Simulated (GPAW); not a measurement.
Crystal: CdSe.

```
Cd Se
1.0
     0.00000    3.07027    3.07027
     3.07027    0.00000    3.07027
     3.07027    3.07027    0.00000
Cd Se
1 1
Direct
  0.00000 0.00000 0.00000
  0.25000 0.25000 0.25000
```

Measurements of this composition are mostly on another form, of space group No. 186.

```yaml
Program: GPAW 26.7.0
Task: relaxation of cell and atoms
Functional: PBEsol
Dispersion: D4
Potentials_or_basis: PAW data sets generated in the run's folder for this functional
Cutoff: 600 eV
Basis: pw
k_mesh: 8 × 8 × 8
Occupations: fermi-dirac, width 0.05 eV
Spin: no spin polarisation
```

At the start: pressure -2.6 GPa; volume 28.94 Å³/atom.

Problem. Where does the relaxation end?

Solution. Over 3 steps the energy falls by 12.2 meV/atom and the volume is 27.39 Å³/atom (-5.4 %); space group F-43m (No. 216, to 0.05 Å).

Step by step:
| step | energy change (eV) | largest force (eV/Å) | pressure (GPa) | volume (Å³) |
| --- | --- | --- | --- | --- |
| 1 | 0.0000 | 0.0000 | -2.57 | 57.88 |
| 2 | -0.0083 | 0.0000 | -2.13 | 57.31 |
| 3 | -0.0244 | 0.0000 | 0.18 | 54.78 |

Final structure:
```xyz
2
Lattice="0.0000 3.0144 3.0144 3.0144 0.0000 3.0144 3.0144 3.0144 0.0000" Properties=species:S:1:pos:R:3 pbc="T T T"
Cd    0.0000    0.0000    0.0000
Se    1.5072    1.5072    1.5072
```

Caveat: the real-space grid changes only in steps as the cell moves.

Cost: the PBEsol+D4 cell relaxation behind this (2 atoms in its input) took 93 s (wall time) on one thread of Arm Neoverse V1. The host was shared, so the time is rough.
